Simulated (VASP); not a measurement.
SrSi:

```
Sr Si
1.0
     2.41500   -5.66500    0.00000
     2.41500    5.66500    0.00000
     0.00000    0.00000    4.04000
Sr Si
2 2
Cartesian
  2.4150 -1.5862 1.0100
  2.4150 1.5862 3.0300
  2.4150 -4.9172 1.0100
  2.4150 4.9172 3.0300
```

| Quantity | Value |
| --- | --- |
| Program | VASP 6.6.1 |
| Task | relaxation of cell and atoms |
| Functional | r2SCAN |
| Potentials or basis | VASP PAW PBE potentials, release 64 (Sr_sv, Si) |
| Cutoff | 600 eV |
| k mesh | 8 × 8 × 10 |
| Occupations | methfessel-paxton, width 0.1 eV |
| Spin | no spin polarisation |

At the start: pressure -0.0 GPa; volume 27.64 Å³/atom.

**Question.** Where does the relaxation end?

**Answer.** Over 6 steps the energy falls by 2.7 meV/atom and the volume is 27.71 Å³/atom (+0.3 %); space group Cmcm (No. 63, to 0.05 Å).

Step by step:
```
step  energy change (eV)  largest force (eV/Å)  pressure (GPa)  volume (Å³)
   1              0.0000                0.3260           -0.04       110.54
   2             -0.0088                0.1141            0.08       110.43
   3             -0.0099                0.0445            0.14       110.38
   4             -0.0105                0.0331           -0.02       110.80
   5             -0.0105                0.0286           -0.10       111.01
   6             -0.0108                0.0089           -0.01       110.86
```

Final structure:
```
CELL_PARAMETERS angstrom
2.41773 -5.65883 0.00000
2.41773 5.65883 0.00000
0.00000 0.00000 4.05129
ATOMIC_POSITIONS crystal
Sr 0.63864 0.36136 0.25000
Sr 0.36136 0.63864 0.75000
Si 0.93632 0.06368 0.25000
Si 0.06368 0.93632 0.75000
```

Caveat: the PAW data sets were made with another functional, which shifts forces and pressure a little.

The r2SCAN cell relaxation behind this (4 atoms in its input) took 40 min of wall time on 2 MPI ranks of Intel Xeon Platinum 8488C (Sapphire Rapids). Launch command: `mpirun -np 2 vasp_std > vasp.out`. The host was shared with other jobs.
